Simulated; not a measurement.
## What a change of settings does to a run on AgI

The cell is COD entry 1509386, as deposited and not checked against the literature; nothing was relaxed.

First run: DFT, r2SCAN, PAW with the program's default frozen-core files, scalar-relativistic.

Command: `dft run input.yaml --threads 1 --pin off --max-ram 2048MiB --backend cpu --events-out ev --progress --plain --runs-dir out` The run took 7.6 s on 1 thread of Intel(R) Xeon(R) Platinum 8488C (Sapphire Rapids), with other jobs on the host, peak memory 0.57 GiB.

```yaml
crystal:
  lattice:
    - [0.0, 3.0335, 3.0335]
    - [3.0335, 0.0, 3.0335]
    - [3.0335, 3.0335, 0.0]
  atoms:
    - { symbol: Ag, position: [0.0, 0.0, 0.0] }
    - { symbol: I, position: [0.5, 0.5, 0.5] }
kpoints:
  mp_grid: { grid: [8, 8, 8] }
  band_path:
    path:
      - [0.0, 0.0, 0.0]
      - [0.5, 0.0, 0.5]
      - [0.625, 0.25, 0.625]
      - [0.375, 0.375, 0.75]
      - [0.0, 0.0, 0.0]
      - [0.5, 0.5, 0.5]
      - [0.5, 0.25, 0.75]
      - [0.5, 0.0, 0.5]
    npoints: 5
scf:
  occupations: { method: fermi_dirac, width: 0.02 }
hamiltonian:
  xc: r2scan
  pseudopotentials: { kind: paw }
output:
  forces: true
  stress: true
  eigenvalues: true
  efg: { contact_densities: true }
```

Result: converged; pressure 1.22 GPa; gap on the k mesh 1.11 eV; 6 SCF iterations.

Spin–orbit coupling is left out, though it moves levels of the heavy atoms by tenths of an eV or more.

The input is then changed:

```diff
@@ -22,7 +22,8 @@
 scf:
   occupations: { method: fermi_dirac, width: 0.02 }
+  lower_state_search: "off"
 hamiltonian:
   xc: r2scan
-  pseudopotentials: { kind: paw }
+  pseudopotentials: { kind: paw_fr }
 output:
   forces: true
@@ -30,3 +31,6 @@
   eigenvalues: true
   efg: { contact_densities: true }
+magnetization:
+  noncollinear: true
+  spin_orbit: true
```

Problem. Predict the outcome of the changed run.

Solution. It converged; pressure 1.24 GPa; gap on the k mesh 0.88 eV; 7 SCF iterations.
